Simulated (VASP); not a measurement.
# CeH2 (Fm-3m) in VASP: further runs

One crystal, CeH2, is run at these levels: PBE; tasks: single point.

All numbers are computed with VASP 6.6.1; they aren't measurements. Logs are shortened: lines on timing, memory, paths and dates and some standing lists are left out, and cuts for length are marked.

## Step 1: The structure

The structure is cubic, space group Fm-3m (No. 225). Conventional cell: a = 5.590 Å, b = 5.590 Å, c = 5.590 Å, α = 90.00°, β = 90.00°, γ = 90.00°. Ce (site symmetry m-3m) is surrounded by 8 H at 2.42 Å. H (site symmetry -43m) has 4 Ce at 2.42 Å as nearest neighbours.

## Step 2: Single point, PBE, collinear spin, ferromagnetic start

Contents of INCAR:

```
ADDGRID = False
ALGO = Normal
EDIFF = 1E-6
ENCUT = 300
GGA = PE
ISIF = 2
ISMEAR = 1
ISPIN = 2
LASPH = True
LCHARG = False
LMAXMIX = 6
LORBIT = 11
LREAL = False
LWAVE = False
MAGMOM = 1 0 0
NBANDS = 18
NELM = 100
PREC = Accurate
SIGMA = 0.1
```

Contents of KPOINTS:

```
k-points
0
Gamma
  5 5 5
```

Contents of POSCAR:

```
CeH2
1.0
    0.0000000000      2.7950000000      2.7950000000
    2.7950000000      0.0000000000      2.7950000000
    2.7950000000      2.7950000000      0.0000000000
Ce H
1 2
Direct
    0.0249930000     -0.0000330000     -0.0200730000
    0.7716790000      0.7272930000      0.7488480000
    0.2701140000      0.2698760000      0.2277270000
```

Potentials or basis: VASP PAW PBE potentials, release 64 (Ce, H).

Started as:

```console
$ cat potpaw_PBE.64/Ce/POTCAR potpaw_PBE.64/H/POTCAR > POTCAR
$ mpirun -np 1 vasp_std > vasp.out
```

OUTCAR:

```text
EDIFF = 1E-6
   ENCUT = 300
   GGA = PE
   ISIF = 2
   ISMEAR = 1
   ISPIN = 2
   LASPH = True
   LORBIT = 11
   LREAL = False
   NELM = 100
   PREC = Accurate

 Found     63 irreducible k-points:

 Following reciprocal coordinates:
            Coordinates               Weight
  0.000000  0.000000  0.000000      1.000000
  0.200000  0.000000  0.000000      2.000000
  0.000000  0.200000  0.000000      2.000000
  0.000000  0.000000  0.200000      2.000000
  0.200000  0.200000  0.200000      2.000000
  0.400000  0.000000  0.000000      2.000000
   k-points           NKPTS =     63   k-points in BZ     NKDIM =     63   number of bands    NBANDS=     18
   number of dos      NEDOS =    301   number of ions     NIONS =      3
   total plane-waves  NPLWV =  13824
   dimension x,y,z NGX =    24 NGY =   24 NGZ =   24
   dimension x,y,z NGXF=    48 NGYF=   48 NGZF=   48
   ions per type =               1   2
   NGX,Y,Z   is equivalent  to a cutoff of  10.09, 10.09, 10.09 a.u.
   NGXF,Y,Z  is equivalent  to a cutoff of  20.19, 20.19, 20.19 a.u.
 SYSTEM =  unknown system
   PREC   = accura    normal or accurate (medium, high low for compatibility)
   ISTART =      0    job   : 0-new  1-cont  2-samecut
   ICHARG =      2    charge: 1-file 2-atom 10-const
   ISPIN  =      2    spin polarized calculation?
   LNONCOLLINEAR =      F non collinear calculations
   LSORBIT =      F    spin-orbit coupling
   LASPH  =      T    aspherical Exc in radial PAW
   ENCUT  =  300.0 eV  22.05 Ry    4.70 a.u.   5.58  5.58  5.58*2*pi/ulx,y,z
   NELM   =    100;   NELMIN=  2; NELMDL= -5     # of ELM steps
   EDIFF  = 0.1E-05   stopping-criterion for ELM
[... 12 lines left out ...]
   EMIN   =  10.00;   EMAX   =-10.00  energy-range for DOS
   EFERMI =   0.00;   METHOD = LEGACY
   ISMEAR =     1;   SIGMA  =   0.10  broadening in eV -4-tet -1-fermi 0-gaus
   EFERMI_NEDOS =   21; number of points for ismear=-14 and -15
   IALGO  =     38    algorithm
   IMIX   =      4    mixing-type and parameters
     AMIX     =   0.40;   BMIX     =  1.00
     AMIX_MAG =   1.60;   BMIX_MAG =  1.00
  volume/ion in A,a.u.               =      14.56        98.23
  Fermi-wavevector in a.u.,A,eV,Ry     =   1.120450  2.117343 17.080856  1.255408
  Thomas-Fermi vector in A             =   2.257096
   LORBIT       =     11    0 simple, 1 ext, 2 COOP (PROOUT), +10 PAW based schemes
   GGA     = PE    functional components
   LHFCALC =     F    Hartree Fock is set to
   AEXX    =    0.0000 exact exchange contribution
   IVDW    =     0    specifies the selected vdW correction
   LEPSILON=     F    determine dielectric tensor
   LRPA    =     F    only Hartree local field effects (RPA)
 spin polarized calculation
 Methfessel and Paxton  Order N= 1 SIGMA  =   0.10
  energy-cutoff  :      300.00
  volume of cell :       43.67
 maximum number of plane-waves:       531
 NGX is ok and might be reduce to    24
   NGX = 11   NGY = 11   NGZ = 11

 number of electron      13.9999994 magnetization       0.9972081

 Free energy of the ion-electron system (eV)
  ---------------------------------------------------
  ext. energy  EPLUGINS =         0.00000000
  ---------------------------------------------------
  free energy    TOTEN  =       -14.14955587 eV

  energy without entropy =      -14.13996065  energy(sigma->0) =      -14.14635746

 E-fermi :   5.4428     XC(G=0):  -9.7118

 val. band max:        5.4419583857   @ k =   0.0000  -0.4000   0.2000
 cond. band min:       5.4428489723   @ k =   0.4000   0.4000   0.0000
 fundamental gap:      0.0008905865
 Fermi energy:         5.4428201330

 spin component 1

 k-point     1 :       0.0000    0.0000    0.0000
  band No.  band energies     occupation
      1     -29.5039      1.00000
      2     -11.9048      1.00000
      3     -11.9011      1.00000
      4     -11.8693      1.00000
      5      -1.1603      1.00000
      6       2.9315      1.00000
[... 10 lines left out ...]
     17       8.6557      0.00000
     18       8.6862      0.00000

 k-point     2 :       0.2000    0.0000    0.0000
  band No.  band energies     occupation
      1     -29.4746      1.00000
      2     -12.2175      1.00000
      3     -11.9366      1.00000
      4     -11.9040      1.00000
      5      -0.4279      1.00000
      6       2.1847      1.00000
[... 10 lines left out ...]
     17       8.5427      0.00000
     18       9.2706      0.00000

 k-point     3 :       0.0000    0.2000    0.0000
  band No.  band energies     occupation
      1     -29.4741      1.00000
      2     -12.2243      1.00000
      3     -11.9393      1.00000
      4     -11.9045      1.00000
      5      -0.3558      1.00000
      6       2.1069      1.00000
[... 10 lines left out ...]
     17       8.5198      0.00000
     18       9.4181      0.00000

 k-point     4 :       0.0000    0.0000    0.2000
  band No.  band energies     occupation
      1     -29.4748      1.00000
      2     -12.1950      1.00000
      3     -11.9392      1.00000
      4     -11.9205      1.00000
      5      -0.4590      1.00000
      6       2.2211      1.00000
[... 10 lines left out ...]
     17       8.5400      0.00000
     18       9.1830      0.00000

 k-point     5 :       0.2000    0.2000    0.2000
  band No.  band energies     occupation
      1     -29.4748      1.00000
      2     -12.1876      1.00000
      3     -11.9392      1.00000
      4     -11.9283      1.00000
      5      -0.4570      1.00000
      6       2.2197      1.00000
[... 10 lines left out ...]
     17       8.5391      0.00000
     18       9.1891      0.00000

 k-point     6 :       0.4000    0.0000    0.0000
  band No.  band energies     occupation
      1     -29.4266      1.00000
      2     -12.6761      1.00000
      3     -11.9931      1.00000
      4     -11.9591      1.00000
      5       0.1254      1.00000
      6       2.3955      1.00000
[... 10 lines left out ...]
     17       9.7096      0.00000
     18      10.1598      0.00000

 [... further k-points ...]

 spin component 2

 k-point     1 :       0.0000    0.0000    0.0000
  band No.  band energies     occupation
      1     -29.0969      1.00000
      2     -11.5879      1.00000
      3     -11.5643      1.00000
      4     -11.5074      1.00000
      5      -1.0311      1.00000
      6       2.9832      1.00000
[... 10 lines left out ...]
     17       8.9223      0.00000
     18       8.9668      0.00000

 k-point     2 :       0.2000    0.0000    0.0000
  band No.  band energies     occupation
      1     -29.0665      1.00000
      2     -11.9018      1.00000
      3     -11.6076      1.00000
      4     -11.5437      1.00000
      5      -0.3060      1.00000
      6       2.2342      1.00000
[... 10 lines left out ...]
     17       8.7986      0.00000
     18       9.4514      0.00000

 k-point     3 :       0.0000    0.2000    0.0000
  band No.  band energies     occupation
      1     -29.0661      1.00000
      2     -11.9118      1.00000
      3     -11.6076      1.00000
      4     -11.5442      1.00000
      5      -0.2304      1.00000
      6       2.1548      1.00000
[... 10 lines left out ...]
     17       8.7895      0.00000
     18       9.5877      0.00000

 k-point     4 :       0.0000    0.0000    0.2000
  band No.  band energies     occupation
      1     -29.0668      1.00000
      2     -11.8573      1.00000
      3     -11.6238      1.00000
      4     -11.5686      1.00000
      5      -0.3366      1.00000
      6       2.2695      1.00000
[... 10 lines left out ...]
     17       8.8596      0.00000
     18       9.3654      0.00000

 k-point     5 :       0.2000    0.2000    0.2000
  band No.  band energies     occupation
      1     -29.0668      1.00000
      2     -11.8409      1.00000
      3     -11.6238      1.00000
      4     -11.5857      1.00000
      5      -0.3343      1.00000
      6       2.2681      1.00000
[... 10 lines left out ...]
     17       8.8603      0.00000
     18       9.3733      0.00000

 k-point     6 :       0.4000    0.0000    0.0000
  band No.  band energies     occupation
      1     -29.0171      1.00000
      2     -12.3711      1.00000
      3     -11.6657      1.00000
      4     -11.6008      1.00000
      5       0.1994      1.00000
      6       2.4732      1.00000
[... 10 lines left out ...]
     17       9.9344      0.00000
     18      10.5003      0.00000

 [... further k-points ...]

------------------------ aborting loop because EDIFF is reached ----------------------------------------

  FORCE on cell =-STRESS in cart. coord.  units (eV):
  Direction    XX          YY          ZZ          XY          YZ          ZX
  --------------------------------------------------------------------------------------
  -------------------------------------------------------------------------------------
  Total       -1.2371431     -1.2323992     -1.3116594     -0.2653162     -0.1817367      0.1943004
  in kB      -45.3894670    -45.2154178    -48.1233910     -9.7341683     -6.6677254      7.1286759
  external PRESSURE =     -46.2427586 kB  Pullay stress =       0.0000000 kB

 VOLUME and BASIS-vectors are now :
 -----------------------------------------------------------------------------
  energy-cutoff  :      300.00
  volume of cell :       43.67
      direct lattice vectors                 reciprocal lattice vectors
     0.000000000  2.795000000  2.795000000    -0.178890877  0.178890877  0.178890877
     2.795000000  0.000000000  2.795000000     0.178890877 -0.178890877  0.178890877
     2.795000000  2.795000000  0.000000000     0.178890877  0.178890877 -0.178890877

 POSITION                                       TOTAL-FORCE (eV/Angst)
 -----------------------------------------------------------------------------------
      5.53380      2.80875      2.86476         0.074895      0.047047     -0.066915
      4.12581      4.24987      4.18963         0.073838     -0.135391      0.218971
      1.39080      1.39147      1.50927        -0.148733      0.088344     -0.152056
 -----------------------------------------------------------------------------------
    total drift:                               -0.000175     -0.000014     -0.000075

  FREE ENERGIE OF THE ION-ELECTRON SYSTEM (eV)
  ---------------------------------------------------
  free  energy   TOTEN  =       -14.1495558664 eV

  energy  without entropy=      -14.1399606508  energy(sigma->0) =      -14.14635746

 total charge

# of ion       s       p       d       f       tot
--------------------------------------------------
    1        2.008   5.734   0.715   1.048   9.505
    2        0.544   0.005   0.000   0.000   0.548
    3        0.543   0.005   0.000   0.000   0.548
--------------------------------------------------
tot          3.095   5.743   0.715   1.048  10.601

 magnetization (x)

# of ion       s       p       d       f       tot
--------------------------------------------------
    1       -0.001   0.002   0.049   0.792   0.842
    2       -0.006   0.001   0.000   0.000  -0.005
    3       -0.006   0.001   0.000   0.000  -0.005
--------------------------------------------------
tot         -0.013   0.003   0.049   0.792   0.831
```

It took 2.4 min on 1 thread of Intel Xeon Platinum 8259CL at 2.50GHz (Skylake/Cascade Lake), shared host; peak memory 0.18 GiB.

The run converged, but some of its settings lie outside the range that counts as converged, so its numbers aren't taken as properties of the crystal.

Results:

- Free energy: -14.1496 eV
- Largest force: 0.268 eV/Å
- Band gap on the k mesh: none (metal or under the smearing width)
- Net moment: 1.00 μB per cell
- Site moments: Ce +0.84; H -0.01 μB
- Valence electrons inside the program's atomic spheres: Ce 9.51; H 0.55

Caveat: the k mesh is coarse (spacing up to 0.39 Å⁻¹), so the values aren't converged; the cutoff is under 1.25 times the usual one of these potentials, so pressure, stress and relaxed cells hold a basis-set (Pulay) error; the magnetic or orbital state may not be the lowest; spin-orbit coupling is left out, which moves the levels of the heavy elements; without U or exact exchange the f levels are misplaced, which can close gaps and shift moments and volumes.

## Step 3: Single point, PBE, collinear spin, ferromagnetic start

INCAR: that of step 2 with these lines changed.

```diff
@@ -3,3 +3,3 @@
 EDIFF = 1E-6
-ENCUT = 300
+ENCUT = 550
 GGA = PE
```

Contents of KPOINTS:

```
k-points
0
Gamma
  4 4 4
```

Contents of POSCAR:

```
CeH2
1.0
    0.0000000000      2.7950000000      2.7950000000
    2.7950000000      0.0000000000      2.7950000000
    2.7950000000      2.7950000000      0.0000000000
Ce H
1 2
Direct
    0.0000000000      0.0000000000      0.0000000000
    0.7500000000      0.7500000000      0.7500000000
    0.2500000000      0.2500000000      0.2500000000
```

Potentials or basis: VASP PAW PBE potentials, release 64 (Ce, H).

Started as:

```console
$ cat potpaw_PBE.64/Ce/POTCAR potpaw_PBE.64/H/POTCAR > POTCAR
$ mpirun -np 1 vasp_std > vasp.out
```

Run time: 42 s. Hardware: 1 thread of Intel Xeon Platinum 8259CL at 2.50GHz (Skylake/Cascade Lake), shared host; peak memory 0.2 GiB.

The run converged, but some of its settings lie outside the range that counts as converged, so its numbers aren't taken as properties of the crystal.

What came out:

```
Free energy                                           : -14.1999 eV
Pressure                                              : -3.6 GPa
Band gap on the k mesh                                : none (metal or under the smearing width)
Net moment                                            : 0.98 μB per cell
Site moments                                          : Ce +0.86; H -0.01 μB
Valence electrons inside the program's atomic spheres : Ce 9.52; H 0.54
```

Caveat: the k mesh is coarse (spacing up to 0.49 Å⁻¹), so the values aren't converged; the magnetic or orbital state may not be the lowest; spin-orbit coupling is left out, which moves the levels of the heavy elements; without U or exact exchange the f levels are misplaced, which can close gaps and shift moments and volumes.

## Step 4: For comparison

An earlier run on the cell as given: functional PBE; potentials or basis VASP PAW PBE potentials, release 64 (Ce, H); cutoff 520 eV; k mesh 8 × 8 × 8; occupations fermi-dirac, width 0.05 eV; collinear spin, ferromagnetic start; starting moments [1.0, 0.0, 0.0] μB.

- Pressure: -3.6 GPa
- Band gap on the k mesh: none (metal or under the smearing width)
- Net moment: 0.97 μB per cell
- Site moments: Ce +0.85; H -0.01 μB
- Valence electrons inside the program's atomic spheres: Ce 9.53; H 0.54
